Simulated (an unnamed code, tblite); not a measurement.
# Ca$_{4}$As$_{2}$O with GFN2-xTB from a Python script

These are simulated results from tblite 0.8.0, not measurements. The cell began as a database structure and was relaxed with r2SCAN in plane waves (unnamed code). It may be hypothetical. All runs are without spin polarisation.

It is tetragonal, I4/mmm (No. 139); a = 4.534 Å, c = 15.391 Å in the conventional setting, 22.60 Å³ an atom. Ca is surrounded by 1 O at 2.64 Å and 5 As at 2.95–3.25 Å; Ca is surrounded by 2 O at 2.27 Å and 4 As at 3.10 Å; As is surrounded by 9 Ca at 2.95–3.25 Å; O is surrounded by 6 Ca at 2.27–2.64 Å.

tblite solves periodic systems at the zone centre alone, so the script builds a cluster of 2×2×1 conventional cells (56 atoms), which folds in a coarse mesh of k points.

Input script:

```python
import json
from ase import Atoms
from ase.build import make_supercell
from ase.units import Bohr, GPa, Hartree
from tblite.interface import Calculator

atoms = Atoms(['Ca', 'Ca', 'Ca', 'Ca', 'As', 'As', 'O'],
              cell=[[-2.26702101, 2.26702101, 7.69560435], [2.26702101, -2.26702101, 7.69560435], [2.26702101, 2.26702101, -7.69560435]],
              scaled_positions=[[0.671263264, 0.671263264, 0.0], [0.328736736, 0.328736736, 0.0], [0.0, 0.5, 0.5], [0.5, 0.0, 0.5], [0.862973227, 0.862973227, 0.0], [0.137026773, 0.137026773, 0.0], [0.5, 0.5, 0.0]],
              pbc=True)
cluster = make_supercell(atoms, [[0, 2, 2], [2, 0, 2], [1, 1, 0]])
calc = Calculator('GFN2-xTB', cluster.numbers, cluster.positions / Bohr, lattice=cluster.cell[:] / Bohr, periodic=cluster.pbc)
calc.set('temperature', 0.02 / Hartree)
calc.set('max-iter', 150)
res = calc.singlepoint()
levels = res.get('orbital-energies') * Hartree
nv = round(res.get('orbital-occupations').sum() / 2)
cells = len(cluster) // len(atoms)
out = {'energy_per_cell': res.get('energy') * Hartree / cells, 'homo': levels[nv - 1], 'lumo': levels[nv],
       'stress': (-res.get('virial') * Hartree / cluster.get_volume() / GPa).tolist(), 'charges': res.get('charges')[:len(atoms)].tolist(), 'electrons': 2 * nv / cells}
json.dump(out, open('results.json', 'w'))
for key, value in out.items():
    print(key, value)
```

Command: `python run.py`.

The log:

```
------------------------------------------------------------
  cycle        total energy    energy error   density error
------------------------------------------------------------
      1     -69.21855026467  -6.9367866E+01   6.2304798E-01
      2     -82.52019323044  -1.3301643E+01   3.8180144E-01
      3     -84.44789920683  -1.9277060E+00   5.9140599E-01
      4     -85.44610745070  -9.9820824E-01   3.0305632E-01
      5     -82.51963672425   2.9264707E+00   7.2438123E-01
      6     -84.54494827338  -2.0253115E+00   4.0070341E-01
      7     -85.26771056468  -7.2276229E-01   2.9392439E-01
      8     -85.09204346027   1.7566710E-01   1.5476386E-01
      9     -85.59231935773  -5.0027590E-01   1.0931681E-01
     10     -85.59419987059  -1.8805129E-03   7.9778437E-02
     11     -85.55303911152   4.1160759E-02   5.4726672E-02
     12     -85.56305221776  -1.0013106E-02   5.1629089E-02
     13     -85.58301963268  -1.9967415E-02   4.4562397E-02
     14     -85.62559304037  -4.2573408E-02   5.7454963E-02
     15     -85.62665515941  -1.0621190E-03   5.0296946E-02
     16     -85.62839801654  -1.7428571E-03   3.3673563E-02
     17     -85.62760274630   7.9527024E-04   1.5851543E-02
     18     -85.62669361131   9.0913499E-04   1.8554212E-02
     19     -85.62732445654  -6.3084523E-04   1.7310775E-02
     20     -85.62673613541   5.8832113E-04   1.8682258E-02
     21     -85.62660166962   1.3446578E-04   1.9166012E-02
     22     -85.62985538332  -3.2537137E-03   1.1478238E-02
     23     -85.63037942370  -5.2404039E-04   9.8798384E-03
     24     -85.63037427688   5.1468289E-06   1.0107127E-02
     25     -85.63035350411   2.0772768E-05   1.0133081E-02
     26     -85.63020232194   1.5118217E-04   1.1605620E-02
     27     -85.63063011647  -4.2779453E-04   1.0190533E-02
     28     -85.63110809787  -4.7798140E-04   4.1721039E-03
     29     -85.63140320297  -2.9510510E-04   3.5192351E-03
     30     -85.63141734302  -1.4140052E-05   3.6757334E-03
     31     -85.63143761745  -2.0274431E-05   3.0196499E-03
     32     -85.63139711058   4.0506875E-05   4.2478048E-03
     33     -85.63142641466  -2.9304078E-05   2.5708017E-03
     34     -85.63144070466  -1.4290003E-05   2.0485505E-03
     35     -85.63144649464  -5.7899758E-06   1.8155597E-03
     36     -85.63143690392   9.5907124E-06   2.0348448E-03
     37     -85.63144430499  -7.4010671E-06   1.5133549E-03
     38     -85.63145338703  -9.0820444E-06   1.0270136E-03
     39     -85.63145389769  -5.1065160E-07   1.0140958E-03
     40     -85.63145751877  -3.6210822E-06   8.5084582E-04
     41     -85.63146174971  -4.2309395E-06   4.0554041E-04
     42     -85.63146278050  -1.0307928E-06   2.9679638E-04
     43     -85.63146255596   2.2454080E-07   2.8210959E-04
     44     -85.63146258654  -3.0582925E-08   2.3302644E-04
     45     -85.63146277027  -1.8372553E-07   1.7766958E-04
     46     -85.63146308913  -3.1886680E-07   1.3152403E-04
     47     -85.63146318386  -9.4729231E-08   1.1421971E-04
     48     -85.63146320589  -2.2021922E-08   1.1302974E-04
     49     -85.63146313708   6.8807537E-08   1.3145887E-04
     50     -85.63146323157  -9.4486722E-08   1.0789880E-04
     51     -85.63146321825   1.3315372E-08   1.4785301E-04
     52     -85.63146324556  -2.7305745E-08   1.3739768E-04
     53     -85.63146326981  -2.4249942E-08   8.7713963E-05
     54     -85.63146328522  -1.5416390E-08   7.2141355E-05
     55     -85.63146327702   8.2040827E-09   8.8896919E-05
     56     -85.63146329664  -1.9623556E-08   4.4834723E-05
     57     -85.63146329526   1.3805561E-09   4.7170446E-05
     58     -85.63146328571   9.5531050E-09   4.8360699E-05
     59     -85.63146329301  -7.3010682E-09   3.0108948E-05
     60     -85.63146329704  -4.0335237E-09   2.5117245E-05
     61     -85.63146329038   6.6614660E-09   2.8871859E-05
     62     -85.63146329312  -2.7417570E-09   2.8017740E-05
     63     -85.63146329669  -3.5626613E-09   3.1528010E-05
     64     -85.63146328756   9.1303036E-09   4.6480719E-05
     65     -85.63146329237  -4.8148081E-09   4.6131507E-05
     66     -85.63146329605  -3.6760071E-09   3.7478067E-05
     67     -85.63146329596   8.3602458E-11   3.7904371E-05
     68     -85.63146329556   4.0115822E-10   3.6575116E-05
     69     -85.63146329701  -1.4441923E-09   2.8033540E-05
     70     -85.63146329749  -4.8800075E-10   2.6884766E-05
     71     -85.63146329857  -1.0772538E-09   2.0779757E-05
     72     -85.63146329867  -1.0359713E-10   1.7554419E-05
------------------------------------------------------------

energy_per_cell -291.26885045645724
homo -9.266962655143567
lumo -9.21315125408287
stress [[-4.304543391490646, 1.2712881489781248e-07, 2.6611946629632847e-07], [1.2712881484752432e-07, -4.304543398692511, 2.6610900143512423e-07], [2.6611946626432195e-07, 2.66109001424362e-07, -7.921137776716553]]
charges [0.5207309609747544, 0.5207369173565523, 0.3413711117560735, 0.34137501650824165, -0.531768072972931, -0.5317521980502384, -0.660622094746705]
electrons 24.0
```

The cycle table is in hartree for the whole cluster, and the lines after it are in eV (the energy for one cell). The printed stress is in GPa and positive in compression, and the pressure is its mean diagonal.

GFN2-xTB gives a level spacing of 0.05 eV, too small to call a gap. On the same cell, plane-wave PBE (unnamed code, 8×8×8 k points and the special points) gives a gap of 1.19 eV and r2SCAN a gap of 1.58 eV; on shared hosts these took about 32 and 67 core-seconds on the 7-atom cell. Semilocal gaps usually lie below measured ones. This method closes a gap that PBE finds, a failure in kind.

The pressure on this cell is -5.5 GPa (positive in compression).

xTB was fitted mostly to molecules, and a small cluster samples few k points, so gaps, pressures and kinks along a curve can be far from a solid's.

The runs are scalar-relativistic, without spin-orbit coupling.
